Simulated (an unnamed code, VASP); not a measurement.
## One calculation of SbPt, two programs

The input INCAR:

```
SYSTEM = SbPt
ALGO = Normal
EDIFF = 1E-7
ENCUT = 520
GGA = PS
ISIF = 2
ISMEAR = -1
LASPH = .True.
LCHARG = .True.
LELF = .True.
LREAL = .False.
LVHAR = .True.
LWAVE = .False.
NBANDS = 23
NELM = 60
PREC = Accurate
SIGMA = 0.05
```

The input KPOINTS:

```
k-points
0
Gamma
  8 8 5
  0 0 0
```

File POSCAR:

```
SbPt
1.0
    4.1472855634      0.0000000000      0.0000000000
   -2.0736427817      3.5916546547      0.0000000000
    0.0000000000      0.0000000000      5.5062262213
Pt Sb
2 2
Direct
    0.0000000000      0.0000000000      0.5000000000
    0.0000000000      0.0000000000      0.0000000000
    0.6666666667      0.3333333333      0.7500000000
    0.3333333333      0.6666666667      0.2500000000
```

The input input.yaml:

```yaml
crystal:
  lattice:
    - [4.1472855634, 0.0, 0.0]
    - [-2.0736427817, 3.5916546547, 0.0]
    - [0.0, 0.0, 5.5062262213]
  atoms:
    - { symbol: Pt, position: [0.0, 0.0, 0.5] }
    - { symbol: Pt, position: [0.0, 0.0, 0.0] }
    - { symbol: Sb, position: [0.6666666667, 0.3333333333, 0.75] }
    - { symbol: Sb, position: [0.3333333333, 0.6666666667, 0.25] }
hamiltonian:
  xc: pbesol
  pseudopotentials: { kind: paw }
kpoints:
  mp_grid: { grid: [8, 8, 5] }
scf:
  occupations: { method: fermi_dirac, width: 0.05 }
output:
  forces: true
  stress: true
  eigenvalues: true
```

Alike in both runs: task single point; functional PBEsol; k mesh 8 × 8 × 5; occupations fermi-dirac, width 0.05 eV; no spin polarisation.

|  | VASP | unnamed code |
| --- | --- | --- |
| version | VASP 6.6.1 | unnamed code |
| potentials or method | VASP PAW PBE potentials, release 64 (Pt, Sb) | unnamed-code PAW |
| plane-wave cutoff (eV) | 520 | 420 |
| valence electrons in the cell | 30 | 66 |

VASP gave:

```
gap on the k mesh at the Fermi level (eV)       : none
pressure (GPa)                                  : 0.5
largest component of the traceless stress (GPa) : 0.69
```

Which values does the unnamed code return?

gap on the k mesh at the Fermi level (eV): none; pressure (GPa): 0.7; largest component of the traceless stress (GPa): 0.68.

A gap of «none» marks a metal or a gap that the smearing closes. With one functional, cell and mesh, what is left measures potentials, basis and numerics. The two sets of potentials don't hold the same shells in valence.

Caveats: the PAW data sets were made with another functional, which shifts forces and pressure a little (VASP); the PAW data sets come from PBE, with cores solved anew for the run's functional, which leaves a small shift of forces and pressure (unnamed code). Spin-orbit coupling is left out, which matters for the levels of Pt, Sb.

Time and hardware:

|  | VASP | unnamed code |
| --- | --- | --- |
| wall time | not given | 2.8 s |
| run on | 1 core | 2 threads |
| processor | Intel Xeon Platinum 8375C (Ice Lake) | Arm Neoverse V1 |
| launch command | `mpirun -np 1 vasp_std > vasp.out` | `dft run input.yaml --threads 2 --pin off --max-ram 5632MiB --backend cpu --events-out ev --progress --plain --runs-dir out` |

Each run was timed once on a shared host, so it is rough. A run may also have computed things that aren't shown. The unnamed code was a development build.
